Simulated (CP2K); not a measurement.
Runs of CP2K 2026.2 on In2O3. The typed cell holds 10 atoms: a = 5.782 Å, b = 5.782 Å, c = 5.782 Å, α = 56.65°, β = 56.65°, γ = 56.65°. 

```csv
level,potentials or basis,spin,k points reduced by the point group,soc after scf,gap on the mesh (eV),pressure (GPa),largest force (eV/Å)
PBEsol,"GTH_POTENTIALS In GTH-PBE-q13, O GTH-PBE-q6; DZVP-MOLOPT-SR-GTH basis",off,yes,-,1.10,6.1,0.55
PBE,"GTH_POTENTIALS In GTH-PBE-q13, O GTH-PBE-q6; DZVP-MOLOPT-SR-GTH basis",off,yes,-,(a),11.6,0.54
PBE,"GTH_SOC_POTENTIALS In GTH-PBE-q13, O GTH-PBE-q6; DZVP-MOLOPT-SR-GTH basis","SOC, no magnetisation",-,yes,-,11.6,0.54
PBEsol,"GTH_SOC_POTENTIALS In GTH-PBE-q13, O GTH-PBE-q6; DZVP-MOLOPT-SR-GTH basis","SOC, no magnetisation",-,yes,-,6.1,0.55
```

Alike in all rows: task band structure; cell atoms moved 0.04 Å in one direction; k mesh 5 × 5 × 5; smearing fermi-dirac 0.05 eV.

Question: Estimate the missing entries.

Answer: (a) 1.23.

Caveats: the basis of atomic orbitals isn't converged, which shifts pressures, moduli and gaps; the potentials were made for another functional, which shifts forces and pressure (some runs); spin-orbit coupling is left out, which moves the levels of the heavy elements (some runs).

A k mesh can miss the band edges, and rows without SOC leave out spin-orbit coupling on In.

Wall-clock times with 10 atoms in the input: PBE band structure, 2.2 min; PBEsol band structure, 2.3 min; PBE band structure with spin-orbit coupling, 2.6 min; PBEsol band structure with spin-orbit coupling, 2.6 min. They ran on one thread of Arm Neoverse V2. Launch command: `OMP_NUM_THREADS=1 cp2k.psmp -i in2o3_bands.inp -o in2o3_bands.out`. This isn't a like-for-like benchmark. The hosts were shared with other jobs.
